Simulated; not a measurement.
Space group P6_3/mmc (No. 194). a = 3.050 Å, b = 3.050 Å, c = 18.503 Å, α = 90.00°, β = 90.00°, γ = 120.00°
```csv
atom,site,symmetry,x,y,z
Ti,2a,-3m.,0.0000,0.0000,0.0000
Ti,4f,3m.,0.3333,0.6667,0.1269
Al,2b,-6m2,0.0000,0.0000,0.2500
C,4f,3m.,0.3333,0.6667,0.5692
```

Equation of state of this Ti3AlC2 structure (not necessarily the ground state), with shape and atoms relaxed at each volume where symmetry leaves them free. It has no gap at any of these volumes. Level of theory: DFT PBEsol, scalar-relativistic, plane waves, PAW.

Settings: cutoff 420 eV, Γ-centred mesh 12×12×2 on the computed 12-atom cell, Gaussian smearing of 0.10 eV; no spin polarisation.

| V (Å³/atom) | E − E(largest V) (meV/atom) | P (GPa) |
| --- | --- | --- |
| 11.680 | 5.15 | 11.84 |
| 12.053 | -14.77 | 5.45 |
| 12.426 | -20.92 | 0.00 |
| 12.799 | -15.39 | -4.61 |
| 13.171 | 0.00 | -8.49 |

Q: Fit a third-order Birch–Murnaghan equation to E(V).

A: V0 = 12.43 Å³/atom, B0 = 167 GPa, B0' = 4.5.

Run times: 8 of the runs behind this (inputs of 12 atoms) took 15 to 22 s of wall time each (median 19 s), on 2 to 4 threads of AMD EPYC 9R45 (Zen 5) or Intel Xeon 6975P-C (Granite Rapids). The hosts were shared, and the program was a development build.
